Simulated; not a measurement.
# An elastic constant from a strain scan in Si

Method: DFT PBE+D3(BJ), scalar-relativistic, plane waves, PAW. Cutoff 420 eV, Γ-centred 24×24×14 k-points, Gaussian smearing of 0.15 eV. No spin polarisation. Energies are free energies at this smearing, counted from the undisturbed cell; pressure is positive in compression.

Zero of the scan (relaxed at this level; with this scan's settings it stands at -0.1 GPa; this form isn't the usual structure):

```yaml
crystal:
  lattice:
    - [2.63700, 0.00000, 0.00000]
    - [-1.31850, 2.28371, 0.00000]
    - [0.00000, 0.00000, 4.50899]
  atoms:
    - { symbol: Si, position: [0.33333, 0.66667, 0.25000] }
    - { symbol: Si, position: [0.66667, 0.33333, 0.75000] }
```

The cell is strained by ε times the Voigt pattern (1, 1, 0, 0, 0, 0) (xx, yy, zz, yz, xz, xy; engineering shear) with fractional coordinates fixed. The cell holds 2 atoms in V0 = 27.15 Å³. The stress column is τ = (1/V0) dE/dε, got from the stress tensor σ (compression positive) at each point as −det(1 + εP) σ : P(1 + εP)⁻¹, with P the pattern as a tensor.

```
      ε  ΔE (meV/atom)  τ (GPa)
-0.1000        294.859  -84.708
-0.0750        149.202  -53.729
-0.0500         61.778  -30.381
-0.0250         15.252  -14.425
 0.0000          0.000   -0.129
 0.0250         11.767   10.421
 0.0500         41.517   17.363
 0.0750         85.574   23.951
 0.0875        112.416   26.609
 0.1000              ?        ?
```

**Question.** Which combination of elastic constants does this scan measure, and how large is it?

**Answer.** For small ε, τ = τ0 + Kε with K = pᵀCp, which for this pattern is C11 + C22 + 2 C12 in the Cartesian frame shown. The parabola through τ at ε = -0.0250, 0 and 0.0250 has slope K = 497 GPa at zero. The energies per cell, E = NΔE, of the same two points give K = 2[E(ε₊)/ε₊ − E(ε₋)/ε₋]/[(ε₊ − ε₋)V0] = 510 GPa, in agreement.

**Question.** Predict the withheld row at ε = 0.1000 from the harmonic law, and compare.

**Answer.** ΔE = V0(τ0 ε + Kε²/2)/N = 209.448 meV/atom and τ = 49.56 GPa. The calculation gives 141.653 meV/atom and 28.48 GPa: the energy lies 32 % below the harmonic value, as bonds soften when stretched.

In a metal these slopes depend on the k mesh and the smearing.

Cost: 10 runs of about 0.84 core-minutes in all, on Intel Xeon Processor @ 2.70GHz (shared hosts).